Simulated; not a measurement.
LiPt: pressure against volume per atom

Periodic Kohn-Sham DFT of a crystal at fixed atoms; pressure and stress are positive in compression; the energy is the free energy less that of spherical unpolarised free atoms; site moments are those in the method's own spheres, positive along +z. The results are calculated, by an electronic-structure code.

Cell of the first row (space group P-6m2, No. 187):
```
cell vectors (Å)
   2.6723     0.0000     0.0000
  -1.3362     2.3143     0.0000
   0.0000     0.0000     4.1397
atoms (fractions of the cell vectors)
Li  0.00000  0.00000  0.50000
Pt  0.66667  0.33333  0.00000
```

Settings of every row: method frozen-core PAW; functional PBEsol; relativity scalar; k mesh 17x17x10; filling fermi-dirac; smearing width 0.03 eV; wave cutoff 420 eV; paw set soft_2.

Atom start moment: 0 on all atoms.

Limits: PAW files made with PBE; no spin-orbit coupling on heavy atoms.

```csv
row,volume per atom (Å³),pressure (GPa)
1,12.801,7.751
2,13.073,4.241
3,13.346,1.142
4,13.482,?
5,13.618,-1.6
6,13.754,-2.85
7,13.891,-4.025
8,14.163,-6.164
9,14.435,-8.053
```

Question: what pressure should row 4 give?

Worked fit of pressure. Take u = (V_r/V)^(2/3) − 1 with V_r = 13.686 Å³ an atom, which is twice the finite (Eulerian) strain; such expansions in the strain, on which the Birch-Murnaghan equation of state is built, carry the rest volume and the bulk modulus. The shown rows have u = 0.04557, 0.03102, 0.01691, 0.00333, -0.0033, -0.00986, -0.02258, -0.0349. Least squares give pressure = −2.2328 + 188.172 × u + 641.28 × u² + 803 × u³ GPa; a parabola predicts inner rows, each left out in turn, worse (root mean square 0.014 against 0.0057 GPa). The rows lie off it by 0.001, -0.004, 0.006, -0.001, -0.003, 0.002, 0.000, 0.000 (root mean square 0.0029 GPa). The pressure vanishes at u = 0.0114, or V = 13.45 Å³ an atom, and there the bulk modulus at fixed shape and fractions is B = −V dP/dV = (2/3)(1 + u) dP/du = 137 GPa. Letting shape and atoms relax would as a rule lower it, by much in layered, chain or molecular crystals. The withheld row has u = 0.01006, so the fit gives −2.2328 + 188.172 × (0.01006) + 641.28 × (0.01006)² + 803 × (0.01006)³ = -0.274 GPa.

The calculation gave -0.271 GPa. The fit lies 0.003 GPa (1.1 % of the value, 0.019 % of the column's range) below it; its largest miss of a shown row is 0.006 GPa.

Cost: 9 timed runs behind this (inputs of 2 atoms) took 7.5 to 26 s of wall time each (median 8.8 s), on one thread of various Arm Neoverse and Intel Xeon processors. Launch command: `dft run input.yaml --threads 1 --pin off --max-ram 3072MiB --backend cpu --events-out ev --progress --plain --runs-dir out`. The hosts were shared, and the program was a development build.
